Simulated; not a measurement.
Run this with the program through its Python package and show what comes out.

`mass.py`
```python
"""Effective masses of Rb3Sb by finite differences."""

import dft
import numpy as np


def main() -> None:
    structure = (
        dft.Lattice.of((0.0, 4.431586, 4.431586), (4.431586, 0.0, 4.431586), (4.431586, 4.431586, 0.0))
        .atom("Rb", (0.0, 0.0, 0.0))
        .atom("Rb", (0.75, 0.75, 0.75))
        .atom("Rb", (0.25, 0.25, 0.25))
        .atom("Sb", (0.5, 0.5, 0.5))
    )

    model = (
        structure.calculation()
        .scf(self_checks="high")
        .basis(630, xc_grid=2)
        .functional(dft.Functional.PBESOL)
        .kpoints(2, 2, 2, center="gamma")  # sampling of the Brillouin zone
        .occupations("fixed")  # whole-number filling, right only where there is a gap
    )
    # find the band extrema among the mesh points first
    outcome = model.band_table().run(threads=1, backend="cpu")
    r = outcome.report
    levels = np.array(r["eigenvalues_ev"])
    filled = round(r["n_electrons"] / 2)
    edges = {"top filled band": (filled - 1, levels[:, filled - 1].argmax()), "lowest empty band": (filled, levels[:, filled].argmin())}
    gap = levels[:, filled].min() - levels[:, filled - 1].max()
    print(f"gap on the mesh {gap:.3f} eV")
    if gap <= 0.05:
        print("no gap: band-edge masses have no meaning here")
        edges = {}
    reciprocal = 2 * np.pi * np.linalg.inv(outcome.lattice.cell_ang).T
    step = 0.04  # 1/A

    # m/m_e = (hbar^2/m_e) / (d2E/dk2), with hbar^2/m_e = 7.61996 eV A^2
    # a slope that is not zero means that the extremum lies off this mesh point
    pairs = [(0, 1), (0, 2), (1, 2)]
    moves = [sign * axis for axis in np.eye(3) for sign in (-1, 1)]
    moves += [s1 * np.eye(3)[i] + s2 * np.eye(3)[j] for i, j in pairs for s1 in (1, -1) for s2 in (1, -1)]
    for name, (band, index) in edges.items():
        together = int(np.sum(np.abs(levels[index] - levels[index, band]) < 2e-3))
        print(name, "at k =", np.round(r["kpoints_frac"][index], 4), f"E = {levels[index, band]:.4f} eV, degeneracy {together}")
        centre = np.array(r["kpoints_frac"][index]) @ reciprocal
        points = [centre] + [centre + step * move for move in moves]
        table = model.band_structure(points, intervals=1, cartesian=True).run(threads=1, backend="cpu").band_structure().channels[0].eigenvalues_ev
        if together > 1:
            level = np.flatnonzero(np.abs(levels[index] - levels[index, band]) < 2e-3)
            along = (table[1, level] + table[2, level] - 2 * table[0, level]) / step ** 2
            print("  degenerate level, no single mass tensor; masses of its branches along x:", np.round(7.61996 / along, 3), "m_e")
            continue
        e = table[:, band]
        hessian = np.diag((e[1:7:2] + e[2:7:2] - 2 * e[0]) / step ** 2)
        for (i, j), (pp, pm, mp, mm) in zip(pairs, e[7:].reshape(3, 4)):
            hessian[i, j] = hessian[j, i] = (pp - pm - mp + mm) / (4 * step ** 2)
        curvatures, axes = np.linalg.eigh(hessian)
        slope = (e[2:7:2] - e[1:7:2]) / (2 * step)
        print("  slope (eV A):", np.round(slope, 3) + 0.0, "" if np.abs(slope).max() < 0.05 else "- no extremum here, so these are local curvatures and no band-edge masses")
        for curvature, axis in zip(curvatures, axes.T):
            print(f"  principal mass {7.61996 / curvature:8.3f} m_e along", np.round(axis, 2) + 0.0)


if __name__ == "__main__":
    main()
```

Output of `python mass.py`:
```text
gap on the mesh 0.336 eV
top filled band at k = [ 0.  -0.5 -0.5] E = 5.0611 eV, degeneracy 2
  degenerate level, no single mass tensor; masses of its branches along x: [-5.344 -5.344] m_e
lowest empty band at k = [0. 0. 0.] E = 5.3974 eV, degeneracy 1
  slope (eV A): [0. 0. 0.]
  principal mass    0.091 m_e along [-0.41  0.79 -0.45]
  principal mass    0.091 m_e along [ 0.38 -0.3  -0.87]
  principal mass    0.091 m_e along [-0.83 -0.53 -0.18]
```

Caveats:
- These settings explore the input space; cutoff and mesh may be short of convergence.
- Semilocal gaps usually lie well under measured ones.
- The computed bands are complete only to about 3.3 eV above the Fermi level.
- Energy and stress may still move on a finer k-point mesh.
- This cell is a computed structure, which may not be the phase found in nature.
- Levels are Kohn-Sham eigenvalues on this mesh, without spin-orbit coupling.
- The masses are finite-difference curvatures at extrema found on a coarse mesh, which needn't be the true band edges; a step that is long against the gap makes them too heavy. Negative values are curvatures of valence bands (the hole mass is their size). Spin-orbit coupling is left out, and light masses scale with the Kohn-Sham gap.
- The whole script took 12 s on 1 thread of Arm Neoverse V1, on a shared host, peak memory 0.52 GiB.
